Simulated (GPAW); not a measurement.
ZrTiN2:

```
Zr Ti N
1.0
     3.15874    0.00000    0.00000
     0.00000    3.15874    0.00000
     0.00000    0.00000    4.45966
Zr Ti N
1 1 2
Cartesian
  0.0000 0.0000 0.0000
  1.5794 1.5794 2.2298
  1.5794 1.5794 0.0000
  0.0000 0.0000 2.2298
```

The cell comes from a database or a generator and needn't be the stable form of this composition.

Base run:

- Program: GPAW 26.7.0
- Functional: PBEsol
- Potentials or basis: PAW data sets generated in the run's folder for this functional
- Cutoff: 800 eV
- Basis: pw
- k mesh: 8 × 8 × 6
- Occupations: fermi-dirac, width 0.05 eV
- Spin: no spin polarisation

Its results: band gap on the k mesh none (metal or under the smearing width); pressure -11.1 GPa.

**Question.** The run is repeated on the same cell with these changes: cutoff from 800 eV to 600 eV; k mesh from 8 × 8 × 6 to 7 × 7 × 5. What comes out?

**Answer.** Band gap on the k mesh none (metal or under the smearing width); pressure -17.3 GPa.

Caveats: the cutoff is short for stress and forces, so pressures can be off by a GPa or more (some runs); so large a pressure means that the cell lies far from this level's equilibrium, or that cutoff or potentials fall short (some runs).

Of two timed runs behind this (PBEsol single point; inputs of 4 atoms), the shorter took 29 s of wall time and the longer 66 s, on one thread of Intel Xeon Platinum 8488C (Sapphire Rapids) or Intel Xeon Platinum 8559C (Emerald Rapids). The hosts were shared with other jobs, which can slow a run.
